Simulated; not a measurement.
# PdTe2 (Te2Pd-type): one cell under locks on the spin (series 3)

Aim: hold or release the moments of PdTe2 (Te2Pd-type) in several ways at one fixed cell, and compare the energies. Cell and atoms stay fixed.

The COD entry's cell or inner coordinates are ideal or old and differ from later refinements, so a difference from it is no clean test against experiment.

Program: an electronic-structure code. Level of theory: DFT LDA+U (U_eff = 7 eV on Pd d), plane waves, PAW. These are calculated values, not measurements.

4 further runs of the same task are left out: 4 that didn't finish.

## Step 1: The system as given

Symmetry: P-3m1, No. 164, trigonal system. The conventional cell has a = 4.028 Å, b = 4.028 Å, c = 5.118 Å, α = 90.00°, β = 90.00°, γ = 120.00°. Te (site symmetry 3m) has 3 Pd at 2.65 Å as nearest neighbours. Pd (site symmetry -3m) is surrounded by 6 Te at 2.65 Å.

Coordinates:

```cif
data_structure
_symmetry_space_group_name_H-M 'P-3m1'
_symmetry_Int_Tables_number 164
_cell_length_a 4.0280
_cell_length_b 4.0280
_cell_length_c 5.1180
_cell_angle_alpha 90.000
_cell_angle_beta 90.000
_cell_angle_gamma 120.000
_cell_volume 71.91
loop_
_atom_site_label
_atom_site_type_symbol
_atom_site_symmetry_multiplicity
_atom_site_Wyckoff_symbol
_atom_site_fract_x
_atom_site_fract_y
_atom_site_fract_z
_atom_site_occupancy
Te1 Te 2 d 0.66667 0.33333 0.25000 1
Pd1 Pd 1 a 0.00000 0.00000 0.00000 1
```

The runs: antiferromagnetic site moments held at first, then free; total moment held at first, then free, 4.00 μB per cell; total moment locked, 8.00 μB per cell; antiferromagnetic directions held.

An earlier series on this cell reached its lowest free state from «antiferromagnetic start, free», perhaps among other starts (it ended without moments).

## Step 2: Antiferromagnetic site moments held at first, then free

input.yaml reads:

```yaml
crystal:
  lattice:
    - [4.02799991, 0.0, 0.0]
    - [-2.01399995, 3.48835025, 5.11800006]
    - [0.0, 0.0, 10.23600012]
  atoms:
    - { symbol: Te, position: [0.3333333333, 0.6666666667, 0.7916666667] }
    - { symbol: Te, position: [0.6666666667, 0.3333333333, 0.2083333334] }
    - { symbol: Pd, position: [0.0, 0.0, 0.0], spin: 4.0 }
    - { symbol: Te, position: [0.3333333333, 0.6666666667, 0.2916666666] }
    - { symbol: Te, position: [0.6666666667, 0.3333333333, 0.7083333334] }
    - { symbol: Pd, position: [0.0, 0.0, 0.5], spin: -4.0 }
basis:
  ecutwfc: 420
  ecutrho_ratio: 4
kpoints:
  mp_grid: { grid: [6, 6, 6] }
hamiltonian:
  xc: lda
  hubbard:
    sites:
      - { site: 2, l: d, u_eff: 7.0, starting_ns: [{ spin: up, occupation_matrix: s2up }, { spin: down, occupation_matrix: s2down }] }
      - { site: 5, l: d, u_eff: 7.0, starting_ns: [{ spin: up, occupation_matrix: s5up }, { spin: down, occupation_matrix: s5down }] }
    occupation_matrices:
      s2up:
        matrix:
          - [0.97, 0.0, 0.0, 0.0, 0.0]
          - [0.0, 0.97, 0.0, 0.0, 0.0]
          - [0.0, 0.0, 0.97, 0.0, 0.0]
          - [0.0, 0.0, 0.0, 0.97, 0.0]
          - [0.0, 0.0, 0.0, 0.0, 0.97]
      s2down:
        matrix:
          - [0.02377, 0.0, 0.03843, -0.04573, 0.0]
          - [0.0, 0.02, 0.0, 0.0, 0.0]
          - [0.03843, 0.0, 0.41162, -0.46604, 0.0]
          - [-0.04573, 0.0, -0.46604, 0.57461, 0.0]
          - [0.0, 0.0, 0.0, 0.0, 0.02]
      s5up:
        matrix:
          - [0.02377, 0.0, 0.03843, -0.04573, 0.0]
          - [0.0, 0.02, 0.0, 0.0, 0.0]
          - [0.03843, 0.0, 0.41162, -0.46604, 0.0]
          - [-0.04573, 0.0, -0.46604, 0.57461, 0.0]
          - [0.0, 0.0, 0.0, 0.0, 0.02]
      s5down:
        matrix:
          - [0.97, 0.0, 0.0, 0.0, 0.0]
          - [0.0, 0.97, 0.0, 0.0, 0.0]
          - [0.0, 0.0, 0.97, 0.0, 0.0]
          - [0.0, 0.0, 0.0, 0.97, 0.0]
          - [0.0, 0.0, 0.0, 0.0, 0.97]
    ns_hold: { iters: 8 }
scf:
  occupations: { method: gaussian, width: 0.05 }
  lower_state_search: "off"
  max_iter: 150
output:
  forces: true
  stress: true
  eigenvalues: true
  populations: true
  hubbard: { sites: [{ site: 2, l: d }, { site: 5, l: d }] }
magnetization:
  spin_polarized: true
  spin_locking: { lock_spins: true, n_iters: 12 }
```

The typed matrices put 0.97 on the chosen orbitals and 0.02 on the others, and are held for 8 cycles. The lock is temporary (n_iters 12) and is released on the way.

Run with:

```sh
$ dft run input.yaml --threads 4 --pin off --max-ram 6144MiB --backend cpu --events-out ev --progress --plain --runs-dir out
```

The program printed, shortened:

```text
Warning: output.stress: scf.convergence.dr2_threshold = 1e-7 eV (the SCF's general default) is looser than the 6e-10 eV advised for a printed stress (1e-10 eV for each atom of the cell: 6). What an SCF threshold leaves in a stress goes as its square root, and in the free energy as the [...]
Warning: RAYON_NUM_THREADS=4 ignored (pool sized by the plan → 4); use --threads N
Te: projections on atomic orbitals take those of the free atom [Kr] 4d10 5s2 5p4, of charge +0.00 (hamiltonian.pseudopotentials.projection_atoms); the dataset's partial waves leave at most 7.8e-6 of an orbital's norm unspanned inside its sphere
Pd: projections on atomic orbitals take those of the free atom [Ar 3d10] 4s2 4p6 4d10, of charge +0.00 (hamiltonian.pseudopotentials.projection_atoms); the dataset's partial waves leave at most 1.0e-5 of an orbital's norm unspanned inside its sphere
[...]
Pseudopotentials: kind: paw
Pseudopotential: Te, paw, valence charge 16, recommended cutoff 420 eV (normal), Te.paw
Pseudopotential: Pd, paw, valence charge 18, recommended cutoff 420 eV (normal), Pd.paw
Functional definition: SPW92
[...]
WARN: the starting moments were not kept: the SCF closed with an absolute magnetisation of 1.4e-6 μB, where they sum to 8 μB in size (2 sites). That is at most 0.1 of that sum. Measured as dr2_m measures the in/out step, that magnetisation stands 1.1e-13 eV from none, at or under the [...]
WARN: hamiltonian.hubbard: on 2 of 4 specified blocks the occupation matrix of this SCF's result fails the test of the specified filling. At site 2 ↓ (sites count from 0 in the list of atoms of the cell that this SCF solves) the least filled combination of the orbitals specified full has [...]
  Pd2 d_4D dn     Tr n = 4.7219  λ = 0.879 0.880 0.987 0.988 0.988  [xz 0.58 Eg(1.00)/Bg(1.00) | yz 0.59 Eg(1.00)/Ag(1.00) | z2 0.99 A1g(0.99)/Ag(1.00) | 2× xy 0.29 Eg(1.00)/Ag(0.50)]
  specified occupation → Pd2 d_4D up: matrix, ‖Δ‖_F = 0.1318, Tr Δ = +0.1281, displaced = 0.1172, d_λ = 0.1318; orbital distance = 0.0000
  specified occupation → Pd2 d_4D dn: matrix, ‖Δ‖_F = 1.8302, Tr Δ = -3.6719, displaced = 1.8360, d_λ = 1.8302; orbital distance = 0.7073
  Pd5 d_4D: site group D3d (-3m); on the run's cell C2h (2/m)
  Pd5 d_4D up     Tr n = 4.7219  λ = 0.879 0.880 0.987 0.988 0.988  [xz 0.58 Eg(1.00)/Bg(1.00) | yz 0.59 Eg(1.00)/Ag(1.00) | z2 0.99 A1g(0.99)/Ag(1.00) | 2× xy 0.29 Eg(1.00)/Ag(0.50)]
  Pd5 d_4D dn     Tr n = 4.7219  λ = 0.879 0.880 0.987 0.988 0.988  [xz 0.58 Eg(1.00)/Bg(1.00) | yz 0.59 Eg(1.00)/Ag(1.00) | z2 0.99 A1g(0.99)/Ag(1.00) | 2× xy 0.29 Eg(1.00)/Ag(0.50)]
  specified occupation → Pd5 d_4D up: matrix, ‖Δ‖_F = 1.8302, Tr Δ = -3.6719, displaced = 1.8360, d_λ = 1.8302; orbital distance = 0.7073
  specified occupation → Pd5 d_4D dn: matrix, ‖Δ‖_F = 0.1318, Tr Δ = +0.1281, displaced = 0.1172, d_λ = 0.1318; orbital distance = 0.0000
  Tr n, λ and their labels are of the run-group-symmetrised matrices; stabiliser: 16 of 16 elements of G0×{1,Θ} (closed), max defect 2.6e-6 at τ = 1.2e-4
```

Wall time 59 s (4 threads of Arm Neoverse V1, shared host); peak memory 1.3 GiB.

End state: no gap, pressure 1.1 GPa, no moment over 0.05 μB in any sphere, largest force component 0.73 eV/Å, 4 symmetry operations imposed. The program reports that the typed filling wasn't kept.

The shells' filling, with natural orbitals sorted by occupation:

```tsv
shell	channel	electrons	over 0.8	0.2 to 0.8	under 0.2
Pd 4d (atom 3)	up	4.72	5	0	0
Pd 4d (atom 3)	down	4.72	5	0	0
```

## Step 3: Total moment held at first, then free, 4.00 μB per cell

input.yaml reads:

```yaml
crystal:
  lattice:
    - [4.02799991, 0.0, 0.0]
    - [-2.01399995, 3.48835025, 5.11800006]
    - [0.0, 0.0, 10.23600012]
  atoms:
    - { symbol: Te, position: [0.3333333333, 0.6666666667, 0.7916666667] }
    - { symbol: Te, position: [0.6666666667, 0.3333333333, 0.2083333334] }
    - { symbol: Pd, position: [0.0, 0.0, 0.0], spin: 2.0 }
    - { symbol: Te, position: [0.3333333333, 0.6666666667, 0.2916666666] }
    - { symbol: Te, position: [0.6666666667, 0.3333333333, 0.7083333334] }
    - { symbol: Pd, position: [0.0, 0.0, 0.5], spin: 2.0 }
basis:
  ecutwfc: 420
  ecutrho_ratio: 4
kpoints:
  mp_grid: { grid: [6, 6, 6] }
hamiltonian:
  xc: lda
  hubbard:
    sites: [{ site: 2, l: d, u_eff: 7.0 }, { site: 5, l: d, u_eff: 7.0 }]
scf:
  occupations: { method: gaussian, width: 0.05 }
  lower_state_search: "off"
  max_iter: 150
output:
  forces: true
  stress: true
  eigenvalues: true
  populations: true
  hubbard: { sites: [{ site: 2, l: d }, { site: 5, l: d }] }
magnetization:
  spin_polarized: true
  initial_magnetization: 4.0
  spin_locking: { lock_magnetization: soft, n_iters: 6 }
```

The lock is temporary (n_iters 6) and is released on the way.

Run with:

```sh
$ dft run input.yaml --threads 4 --pin off --max-ram 6144MiB --backend cpu --events-out ev --progress --plain --runs-dir out
```

The program printed, shortened:

```text
Warning: output.stress: scf.convergence.dr2_threshold = 1e-7 eV (the SCF's general default) is looser than the 6e-10 eV advised for a printed stress (1e-10 eV for each atom of the cell: 6). What an SCF threshold leaves in a stress goes as its square root, and in the free energy as the [...]
Warning: RAYON_NUM_THREADS=4 ignored (pool sized by the plan → 4); use --threads N
Te: projections on atomic orbitals take those of the free atom [Kr] 4d10 5s2 5p4, of charge +0.00 (hamiltonian.pseudopotentials.projection_atoms); the dataset's partial waves leave at most 7.8e-6 of an orbital's norm unspanned inside its sphere
[...]
WARN: the starting moments were not kept: the SCF closed with an absolute magnetisation of 1.0e-5 μB, where they sum to 4 μB in size (2 sites). That is at most 0.1 of that sum. Measured as dr2_m measures the in/out step, that magnetisation stands 5.4e-12 eV from none, at or under the [...]
  Pd2 d_4D dn     Tr n = 4.7219  λ = 0.879 0.880 0.987 0.988 0.988  [xz 0.58 Eg(1.00)/Bg(1.00) | yz 0.59 Eg(1.00)/Ag(1.00) | z2 0.99 A1g(0.99)/Ag(1.00) | 2× xy 0.29 Eg(1.00)/Ag(0.50)]
  Pd5 d_4D: site group D3d (-3m); on the run's cell C2h (2/m)
  Pd5 d_4D up     Tr n = 4.7219  λ = 0.879 0.880 0.987 0.988 0.988  [xz 0.58 Eg(1.00)/Bg(1.00) | yz 0.59 Eg(1.00)/Ag(1.00) | z2 0.99 A1g(0.99)/Ag(1.00) | 2× xy 0.29 Eg(1.00)/Ag(0.50)]
  Pd5 d_4D dn     Tr n = 4.7219  λ = 0.879 0.880 0.987 0.988 0.988  [xz 0.58 Eg(1.00)/Bg(1.00) | yz 0.59 Eg(1.00)/Ag(1.00) | z2 0.99 A1g(0.99)/Ag(1.00) | 2× xy 0.29 Eg(1.00)/Ag(0.50)]
  Tr n, λ and their labels are of the run-group-symmetrised matrices; stabiliser: 16 of 16 elements of G0×{1,Θ} (closed), max defect 5.3e-7 at τ = 6.3e-5
```

It took 36 s on 4 threads of Arm Neoverse V1, shared host; peak memory 1.3 GiB.

It ends with no gap, pressure 1.1 GPa, no moment over 0.05 μB in any sphere, largest force component 0.73 eV/Å, 8 symmetry operations imposed.

The shells' filling, with natural orbitals sorted by occupation:

```tsv
shell	channel	electrons	over 0.8	0.2 to 0.8	under 0.2
Pd 4d (atom 3)	up	4.72	5	0	0
Pd 4d (atom 3)	down	4.72	5	0	0
```

(Continued in part 2 of 3.)
